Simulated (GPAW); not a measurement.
Set up this calculation in GPAW 26.7.0, as an ASE script.

```
Task                : relaxation of cell and atoms
Functional          : BP86
Potentials or basis : PAW data sets generated in the run's folder for this functional
Cutoff              : 600 eV
Basis               : pw
k mesh              : 5 × 5 × 5
Occupations         : fermi-dirac, width 0.05 eV
Spin                : no spin polarisation
Maxiter             : 150
Optimizer           : BFGS
Fmax                : 0.02 eV/Å
Max steps           : 60
Convergence         : density=1e-06 energy=1e-06 eigenstates=1e-10
```

The system is Sb.

```xyz
2
Lattice="2.1542 1.2437 3.7580 -2.1542 1.2437 3.7580 0.0000 -2.4875 3.7580" Properties=species:S:1:pos:R:3 pbc="T T T"
Sb    0.0000    0.0000    8.6416
Sb    0.0000    0.0000    2.6324
```

These files were run (other wordings do the same):

run.py

```python
from ase.filters import FrechetCellFilter
from ase.io import write
from ase.optimize import BFGS
from ase.spacegroup import crystal
from gpaw import GPAW, PW, setup_paths

setup_paths.insert(0, '.')

# Sb 6c
atoms = crystal(['Sb'],
                basis=[[0.0, 0.0, 0.76651]],
                spacegroup=166, setting=1,  # R-3m
                cellpar=[4.3084, 4.3084, 11.274, 90.0, 90.0, 120.0],
                primitive_cell=True)

calc = GPAW(mode=PW(600),
            xc='GGA_X_B88+GGA_C_P86',
            kpts={'size': (5, 5, 5), 'gamma': True},
            occupations={'name': 'fermi-dirac', 'width': 0.05},
            nbands=25,
            convergence={'density': 1e-06, 'energy': 1e-06, 'eigenstates': 1e-10},
            maxiter=150,
            txt='gpaw.txt')
atoms.calc = calc
opt = BFGS(FrechetCellFilter(atoms), trajectory='relax.traj', logfile='-')
done = opt.run(fmax=0.02, steps=60)
calc.write('gs.gpw')
write('result.traj', atoms)
print('Converged:', done)
print('Cell:', atoms.cell.cellpar().round(4))
print('Volume:', round(atoms.get_volume(), 4))
print(atoms.get_scaled_positions().round(5))
```

Potentials or basis: PAW data sets generated in the run's folder for this functional, pw.

Command:

```bash
$ gpaw-setup -f GGA_X_B88+GGA_C_P86 Sb
$ OMP_NUM_THREADS=1 python run.py
```

It gave:

```yaml
Relaxed_volume: 32.27 Å³/atom
Relaxed_cell: a = 4.614 Å, b = 4.614 Å, c = 4.614 Å, α = 56.94°, β = 56.94°, γ = 56.94°
Space_group_after_relaxing_to_0.05_Å: R-3m (No. 166)
Energy_gained_by_relaxing: 18.7 meV/atom
Ionic_steps: 11
Pressure_after_relaxing: 0.1 GPa
Largest_force_after_relaxing: 0.005 eV/Å
Band_gap_on_the_k_mesh: 0.34 eV, indirect (least direct gap 0.52 eV)
```

Caveat: the real-space grid changes only in steps as the cell moves; spin-orbit coupling is left out, which moves the levels of the heavy elements; an odd mesh through Γ misses points on the zone boundary, where band edges often lie.

Run time: 4.2 min on 1 thread of Arm Neoverse V1 (shared host), peak memory 0.26 GiB.
